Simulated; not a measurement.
**NbPO₅: Electric field gradients**

The cell is a computed structure from the Materials Project (it need not be an observed phase).

```
CELL_PARAMETERS angstrom
6.49166 0.00000 0.00000
0.00000 6.49166 0.00000
0.00000 0.00000 4.26716
ATOMIC_POSITIONS crystal
Nb 0.50000 0.00000 0.22248
Nb 0.00000 0.50000 0.77752
P 0.50000 0.50000 0.50000
P 0.00000 0.00000 0.50000
O 0.50000 0.00000 0.80583
O 0.00000 0.50000 0.19417
O 0.02078 0.80629 0.70617
O 0.97922 0.19371 0.70617
O 0.69371 0.52078 0.70617
O 0.30629 0.47922 0.70617
O 0.47922 0.69371 0.29383
O 0.52078 0.30629 0.29383
O 0.80629 0.97922 0.29383
O 0.19371 0.02078 0.29383
```

Atoms are numbered from 1 in the order listed; like atoms form one site, named after its first atom.

Method: Kohn–Sham DFT, r2SCAN, plane waves and PAW, scalar-relativistic, 500 eV cutoff, Γ-centred 3×3×5 k-points, Fermi–Dirac smearing 0.02 eV.

C_Q = eQV_zz/h, which is 24.18 MHz for Q = 1 b and V_zz = 10²¹ V/m²; η = (V_xx − V_yy)/V_zz. ν_Q = 3|C_Q|/[2I(2I − 1)].

Nb-93: I = 9/2, Q = -320.0 mb; ¹⁷O: I = 5/2, Q = -25.58 mb. Quadrupole moments are those of Pyykkö's year-2017 table.

Task: Which values are expected at the nuclei?

Result: 

| site | atoms (order as listed) | first shell | C_Q (MHz) | η | ν_Q (MHz) |
| --- | --- | --- | --- | --- | --- |
| Nb | 1, 2 | 5 O at 1.78–2.02 Å | -23.4 | 0.00 | 0.977 |
| O5 | 5, 6 | 1 Nb at 1.78 Å; also 1 Nb at 2.49 Å | -0.106 | 0.00 | 0.016 |
| O7 | 7, 8, 9, 10, 11, 12, … | 1 P at 1.54 Å, 1 Nb at 2.02 Å, angle 152° | -6.45 | 0.05 | 0.968 |

An axis of threefold or higher order runs through Nb and O5, so V_zz lies along it and η is zero. 

P has no stable isotope with a ground-state quadrupole moment in the table, so these sites are left out.

At this cell the r2SCAN pressure is -8 GPa, so with r2SCAN the cell would shrink if it were relaxed. The entry's cell may itself be off. The largest force is 1.2 eV/Å, so the atoms aren't at the calculated equilibrium and relaxing them would move these values. Without spin–orbit coupling (the program notes it for Nb) the gradients can shift by some per cent, and by up to a factor of two, as the program warns.

Time and hardware: the run behind this (14 atoms in its input) took 24 s of wall time on one thread of Arm Neoverse V1, with a peak memory of 0.8 GiB. The command was `dft run input.yaml --threads 1 --pin off --max-ram 2560MiB --backend cpu --events-out ev --progress --plain --runs-dir out`. The host was shared, and the program was a development build.
